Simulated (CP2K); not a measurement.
Crystal: FeO (Wuestite).

```
Fe O
1.0
     3.06986    0.00000    0.00000
     1.56698    2.63981    0.00000
     1.56698    0.89210    2.48451
Fe O
1 1
Direct
  0.00000 0.00000 0.00000
  0.50000 0.50000 0.50000
```

* Program: CP2K 2026.2
* Task: single point
* Functional: PBEsol
* Potentials or basis: POTENTIAL_UZH Fe GTH-PBE-q16, O GTH-PBE-q6; TZVP-MOLOPT-PBE-GTH basis
* Density cutoff: 8163 eV
* k mesh: 11 × 11 × 11
* Occupations: fermi-dirac, width 0.05 eV
* Spin: collinear spin, ferromagnetic start
* Starting moments: [3.0, 0.0] μB

On this cell: pressure -8.5 GPa; largest force under 0.003 eV/Å; net moment 4.00 μB per cell; site moments Fe +3.77; O +0.23 μB.

The same run follows on a disturbed copy (atoms moved at random, drawn with an rms of 0.05 Å):

```
CELL_PARAMETERS angstrom
3.06986 0.00000 0.00000
1.56698 2.63981 0.00000
1.56698 0.89210 2.48451
ATOMIC_POSITIONS crystal
Fe 0.00349 0.00059 0.00193
O 0.48174 0.51863 0.48149
```

What does the disturbed cell give?

The energy moves by +5.7 meV/atom; pressure -7.8 GPa; largest force 0.310 eV/Å; net moment 4.00 μB per cell; site moments Fe +3.77; O +0.23 μB.

Forces on the atoms (eV/Å):
```
Fe  -0.201  0.082 -0.146
O    0.239 -0.096  0.173
```

Stress tensor (GPa, compression positive):
```
-7.82 -1.02  0.64
-1.02 -8.06 -0.70
 0.64 -0.70 -7.62
```

The forces don't sum to zero, so they hold noise of the program's grid.

Caveats: the potentials were made for another functional, which shifts forces and pressure; the basis of atomic orbitals isn't converged, which shifts pressures, moduli and gaps; a cell with one magnetic atom can't hold antiferromagnetic order, which such compounds often take.

Cost: of two timed runs behind this (PBEsol single point; inputs of 2 atoms), the shorter needed 3 min of wall time and the longer 4.9 min, on one thread of Arm Neoverse V2. Launch command: `OMP_NUM_THREADS=1 cp2k.psmp -i feo_scf.inp -o feo_scf.out`. The hosts were shared with other jobs.
